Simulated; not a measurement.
TaRu under pressure: fit and missing row

TaRu, P4/mmm, a = 3.023 Å, c = 3.387 Å. The structure is a COD entry; whether it is the stable form wasn't checked. The program: PBEsol, PAW, 420 eV, Γ-centred 14×14×12 mesh on 2 atoms, Gaussian smearing 0.10 eV; no spin polarisation. Cell and atoms are relaxed at each pressure, and no other structure is tried, so the rows at high pressure may lie past a change of phase.

```tsv
V (Å³/atom)	P (GPa)
13.812	39.99
?	20.00
14.966	10.00
15.213	5.00
15.372	2.00
15.482	0.01
15.598	-2.00
```

Take V0 = 15.482 Å³/atom, count pressures from its P0 = 0.01 GPa, fit the third-order Birch–Murnaghan form to the other rows, and predict the missing volume.

With the Eulerian strain f = ½[(V0/V)^(2/3) − 1] and y = (P − P0)/[3f(1 + 2f)^(5/2)], the form is the line y = B0 + 1.5 B0 (B0′ − 4) f. Rows (f, y): 0.03953, 278.7; 0.01143, 275.3; 0.00588, 274.7; 0.00238, 275.4; -0.00248, 273.5. Means f = 0.01135, y = 275.52; Σ(Δf)² = 0.001096, ΣΔfΔy = 0.1231; the slope is their ratio. y = 274.2 + 112.3 f GPa, so B0 = 274.2 GPa and B0′ = 4 + 2 × (112.3)/(3 × 274.2) = 4.27. P = 20.00 GPa is met at f = 0.02166 (y = 276.63), so V = V0 (1 + 2f)^(−3/2) = 14.528 Å³/atom. The run gave 14.529 Å³/atom, so the fit is 0.001 Å³/atom too low, a small miss on the scale of the series.

Spin–orbit coupling is left out, which can shift energies with elements as heavy as these.

Time and hardware: 7 of the runs behind this (inputs of 2 atoms) took 11 to 78 s of wall time each (median 13 s), on one thread of AMD EPYC 9R45 (Zen 5) or Arm Neoverse N1. For example: PBEsol cell relaxation, 78 s. Launch command of the longest: `dft run input.yaml --threads 1 --pin off --max-ram 1331MiB --backend cpu --events-out ev --progress --plain --runs-dir out`. The hosts were shared, so the times are rough. The program was a development build.
